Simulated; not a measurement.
**Se on an S site in ZnS**

Computed with a plane-wave PAW code (scalar-relativistic, PAW set soft_2): PBE, no spin polarisation, 420 eV cutoff, k-mesh 2×2×2 shifted by half a step.

The relaxed host crystal (Kohn–Sham gap 2.02 eV):

```
Zn S
1.0
     0.00000    2.72118    2.72118
     2.72118    0.00000    2.72118
     2.72118    2.72118    0.00000
Zn S
1 1
Direct
  0.00000 0.00000 0.00000
  0.25000 0.25000 0.25000
```

Supercell of 32 atoms, rows of the matrix [[1,1,1],[1,-3,1],[1,1,-3]] times the cell vectors; Se on an S site at (0.250, 0.250, 0.250) in fractions of the cell above. Atoms are relaxed at the host's cell.

Distances from the Se atom (Å), by shell of the perfect crystal:

```
shell  perfect crystal  relaxed, charge 0
 4 Zn             2.36               2.44
```

```json
{"charge": "0", "gap of the cell on the mesh (eV)": "3.55", "carriers": "none in the bands"}
```

On this mesh the host's own supercell has a gap of 3.59 eV.

Formation energy of the neutral defect: 0.30 eV, taking atoms from and to the elements' standard states (no corrections for gases), so it belongs to those chemical potentials alone.

Relaxed cell at charge 0:

```
ZnS Se_S charge 0
1.0
     5.4424    5.4424    5.4424
    -5.4424    5.4424   -5.4424
    -5.4424   -5.4424    5.4424
Zn Se S
16 1 15
Direct
  0.5093 0.2593 0.2593
  0.5006 0.0000 0.4992
  0.7492 0.0000 0.2506
  0.4985 0.7494 0.7494
  0.7508 0.7515 0.5008
  0.9994 0.7494 0.2485
  0.5006 0.4992 0.0000
  0.7508 0.5008 0.7515
  0.0015 0.5008 0.5008
  0.2500 0.4992 0.2506
  0.7492 0.2506 0.0000
  0.9994 0.2485 0.7494
  0.2500 0.2506 0.4992
  0.9907 0.0000 0.0000
  0.2500 0.0000 0.7407
  0.2500 0.7407 0.0000
  0.2500 0.0000 0.0000
  0.2500 0.7488 0.2515
  0.5015 0.7488 0.0000
  0.2500 0.5000 0.5000
  0.5012 0.5027 0.2512
  0.7500 0.5000 0.0000
  0.2500 0.2515 0.7488
  0.5012 0.2512 0.5027
  0.7527 0.2512 0.2512
  0.9988 0.2515 0.0000
  0.5015 0.0000 0.7488
  0.7500 0.0000 0.5000
  0.9988 0.0000 0.2515
  0.7473 0.7485 0.7485
  0.9985 0.7485 0.4973
  0.9985 0.4973 0.7485
```

Caveats: semilocal functionals make gaps too small, which shifts levels too; small supercell, so energies and levels can be off by tenths of an eV; the atoms kept the symmetry of the start, so a distorted state could lie lower.

Selenium behaves here as an isovalent substituent: it replaces sulfur without adding electrons or holes to the bands, and its main effect is local strain. The four Zn neighbours move outward, from 2.36 to 2.44 Å, because Se has the larger covalent radius. The bonds thus approach the length found in ZnSe, while the surrounding ZnS lattice resists full relaxation.

The positive formation energy of 0.30 eV fits the weaker Zn–Se bond together with this size mismatch, though the two contributions can't be separated here. The gap narrows only slightly, from 3.59 to 3.55 eV on the same mesh, probably because Se 4p states lie above S 3p and raise the valence-band top. Both values far exceed the host's 2.02 eV because the shifted mesh misses the zone centre, where ZnS has its direct gap, so only their difference is informative. Solubility doesn't follow from the formation energy, since the competing phase for Se under Zn-containing conditions is ZnSe rather than elemental selenium.

Run times: 4 of the runs behind this (inputs of 2 to 32 atoms) took 0.64 to 25 s of wall time each, on 8 threads of Arm Neoverse V2. Among them: PBE cell relaxation (2 atoms), 1.3 s; PBE single point (32 atoms), 3.9 s; PBE relaxation (32 atoms), 25 s. Launch command: `dft run input.yaml --threads 8 --pin off --max-ram 16384MiB --backend cpu --events-out ev --progress --plain --runs-dir out`. Each time covers all that its run computed. The machines were shared with other jobs. The program was a development build.
